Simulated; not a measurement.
LiHg: all-electron results

```xyz
2
Lattice="3.2870 0.0000 0.0000 0.0000 3.2870 0.0000 0.0000 0.0000 3.2870" Properties=species:S:1:pos:R:3 pbc="T T T"
Li    0.0000    0.0000    0.0000
Hg    1.6435    1.6435    1.6435
```

Atoms are numbered in the order listed.

The cell is COD entry 9008816, as deposited and not checked against the literature; nothing was relaxed.

No spin–orbit coupling, which matters for the heavy atoms here.

Methods: DFT, PBE, all-electron LAPW, scalar-relativistic; DFT, PBE, PAW with the program's default frozen-core files, scalar-relativistic.

For LAPW: a Γ-centred 12×12×12 k mesh, Fermi–Dirac smearing of 0.05 eV, basis error target 0.25 meV/atom, no spin polarisation. PAW takes a cutoff of 420 eV at this cell. The runs share mesh, smearing and spin set-up. Values come from LAPW unless marked.

| Property | Result |
| --- | --- |
| Bader charges (from the PAW run) | Li1 +0.85, Hg2 -0.85 e |
| Pressure at this cell | 1.67 GPa |
| Volume per atom | 17.76 Å³ |

Q: Predict this quantity. Band gap.

A: none: with an odd electron count and no spin polarisation the bands can't all be full, a metal in this set-up (spin order or a larger cell could open a gap).

Q: Predict this quantity. Density of states at the Fermi level (0.2 eV bin).

A: 0.61 states/eV per cell.

Q: Löwdin charges (with 0.49 e of the cell spilling out of the atomic basis, so their sizes and signs hang on that basis): what does the calculation give?

A: Li1 0.01, Hg2 0.48 e.

Run times: of two timed runs behind this (inputs of 2 atoms), the shorter took 12 s of wall time and the longer 14 s, on one thread of AMD EPYC 9R14 (Zen 4). Launch command: `dft run input.yaml --threads 1 --pin off --max-ram 2048MiB --backend cpu --events-out ev --progress --plain --runs-dir out`. The hosts were shared with other jobs. The program was a development build.
